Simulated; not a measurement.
**Several inputs for VAgO3**

Cell: a COD entry, taken as it stands.

Space group C2/c (No. 15); a = 10.4370, b = 9.8970, c = 5.5320 Å, β = 99.69°.

```csv
site,Wyckoff,site symmetry,x,y,z
V,8f,1,0.8007,0.9141,0.2150
Ag5,4e,2,0.5000,0.7155,0.2500
Ag7,4e,2,0.5000,0.0889,0.2500
O9,8f,1,0.3645,0.2722,0.3312
O13,8f,1,0.6394,0.9040,0.1715
O17,8f,1,0.8533,0.0499,0.4265
```

One atom of each set is listed; the run and its k-mesh use a cell of 20 atoms with edges of 7.19, 7.19, 5.53 Å.

Reference run. Method: Kohn–Sham DFT, PBE, plane waves and PAW, scalar-relativistic, 420 eV cutoff, Γ-centred 4×4×5 k-points, Fermi–Dirac smearing 0.02 eV.

It gives V_zz (10²¹ V/m²) O9 -4.13 (η 0.12), V -4.08 (η 0.46), Ag7 3.97 (η 0.22), among others. Each of these runs changes the input as listed (caps on SCF iterations aside):

A. hamiltonian.hubbard: not typed → {sites: [{species: Ag, l: d, u_eff: 8.0}], double_counting: fll}; accuracy: not typed → low
B. total_charge: not typed → 1

Q: Which of these changes matter for the gradients?

A: 

| run | O9 V_zz (η) | V V_zz (η) | Ag7 V_zz (η) | largest change of a gradient tensor, all atoms | note |
| --- | --- | --- | --- | --- | --- |
| A | -3.87 (0.15) | -4.08 (0.48) | 4.47 (0.51) | 0.96 | converged |
| B | -3.75 (0.23) | -4.05 (0.45) | -2.98 (0.58) | 6.29 | converged; cell charge +1 on a uniform background; no gap left; odd number of electrons without spin polarisation |

Run B moves them most, on Ag7 (V_zz from 3.97 to -2.98); against its own size the tensor moves most on Ag5 among sites above 0.3 (by 4.28, V_zz from 1.17 to -3.52).

Run A changes hamiltonian.hubbard, accuracy together, so the table can't tell their shares apart.

On the reference run: The largest force is 0.6 eV/Å, so the atoms aren't at the calculated equilibrium and relaxing them would move these values. Without spin–orbit coupling (the program notes it for Ag) the gradients can shift by some per cent, and by up to a factor of two, as the program warns.

Timing: 3 timed runs behind this (inputs of 20 atoms) took 68 to 85 s of wall time each, on one thread of AMD EPYC 7R13 (Zen 3). Launch command: `dft run input.yaml --threads 1 --pin off --max-ram 3072MiB --backend cpu --events-out ev --progress --plain --runs-dir out`. The hosts were shared with other jobs. The program was a development build.
